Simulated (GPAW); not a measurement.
**BaBrF: changing the functional**

```xyz
6
Lattice="4.5080 0.0000 0.0000 0.0000 4.5080 0.0000 0.0000 0.0000 7.4410" Properties=species:S:1:pos:R:3 pbc="T T T"
Ba    0.0000    2.2540    6.0190
Ba    2.2540    0.0000    1.4220
Br    0.0000    2.2540    2.6066
Br    2.2540    0.0000    4.8344
F     2.2540    2.2540    0.0000
F     0.0000    0.0000    0.0000
```

Kept alike: task band structure; k mesh 4 × 4 × 3; occupations fermi-dirac, width 0.05 eV; no spin polarisation. Program: GPAW, potentials by row: the program's PAW data sets (release 1.2.1) made for this functional (LDA); PAW data sets generated for this functional (PBEsol); GPAW PAW data sets (gpaw-data 1.2.1) (r2SCAN), cutoff 800 eV. The mesh is that of the run's cell of 6 atoms. No spin-orbit coupling.

| run | band gap (eV) | pressure (GPa) |
| --- | --- | --- |
| A | 4.741 | -1.15 |
| B | 5.405 | 0.48 |
| C | 4.643 | -3.29 |

Pressure is positive in compression; the values hold the error of the finite cutoff, so their zero can differ a little from the energy's minimum. Spin-orbit coupling, left out here, moves the band edges of heavy atoms and can close or invert small gaps. Gaps are the smaller of the mesh's and the band path's.

Problem. The runs differ in the functional (and the potentials named above) alone: LDA; PBEsol; r2SCAN. Which run is which?

Solution. Run A is PBEsol; run B is r2SCAN; run C is LDA. The band gap runs from 4.643 (LDA) to 5.405 eV (r2SCAN). Measured: 8.3 eV (pmc:11243451, doi:10.3390/ma17133340); nearest r2SCAN, 2.895 eV off. Semilocal gaps fall short of quasiparticle gaps. The pressure runs from -3.29 (LDA) to 0.48 GPa (r2SCAN).

Wall time of the runs with 6 atoms in the input: PBEsol band structure, 3.6 min on one thread of Intel Xeon 6975P-C (Granite Rapids); LDA band structure, 4.4 min on one thread of Intel Xeon 6975P-C (Granite Rapids); r2SCAN band structure, 17 min on one thread of Arm Neoverse V2. This isn't a like-for-like benchmark. The hosts were shared, so the times are rough.
